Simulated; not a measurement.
## YbAl3 under changes of volume

One of the cells (19.767 Å³/atom); the others are scaled copies at fixed shape and fractional positions:

```
Yb Al
1.0
     4.29210    0.00000    0.00000
     0.00000    4.29210    0.00000
     0.00000    0.00000    4.29210
Yb Al
1 3
Cartesian
  0.0000 0.0000 0.0000
  2.1460 0.0000 2.1460
  2.1460 2.1460 0.0000
  0.0000 2.1460 2.1460
```

The cell comes from a database or a generator and needn't be the stable form of this composition.

| Item | Value |
| --- | --- |
| Program | unnamed code |
| Functional | r2SCAN |
| Potentials or basis | built-in PAW |
| Cutoff | 500 eV (not typed: the program's choice for these potentials) |
| k mesh | 5 × 5 × 5 |
| Occupations | fermi-dirac, width 0.05 eV |
| Spin | collinear spin, ferromagnetic start |
| Starting moments | [1.0, 0.0, 0.0, 0.0] μB |

```csv
volume (Å³/atom),energy over the lowest point (meV/atom),pressure (GPa)
18.581,0.00,-0.3
18.977,2.56,-1.8
19.372,8.63,-3.1
19.767,17.83,-4.3
20.163,29.80,-5.4
20.558,44.25,-6.3
20.953,?,?
```

Task: What does the run at 20.953 Å³/atom give?

Result: Energy over the lowest point 60.87 meV/atom; pressure -7.1 GPa.

Worked out: A Birch-Murnaghan fit of order 3 (a polynomial in V^(-2/3)) to the other rows has its minimum at 18.52 Å³/atom, just outside them, with B0 = V·E''(V) = 76 GPa and B' = 4.5. It gives 60.88 meV/atom at 20.953 Å³/atom, against the run's 60.87, and -dE/dV = -7.2 GPa, against -7.1.

Energies are extrapolated to zero smearing.

Caveats: the magnetic or orbital state may not be the lowest; without U or exact exchange the f levels are misplaced, which can close gaps and shift moments and volumes; the PAW data sets come from PBE, with cores solved anew for the run's functional, which leaves a small shift of forces and pressure; the starting moments weren't kept.

Run times: 7 timed runs behind this (r2SCAN single point; inputs of 4 atoms) needed 8.4 to 11 s of wall time each (median 10 s), on one thread of Intel Xeon at 2.3 GHz. Launch command: `dft run input.yaml --threads 1 --pin off --max-ram 3584MiB --backend cpu --events-out ev --progress --plain --runs-dir out`. The hosts were shared, and the program was a development build.
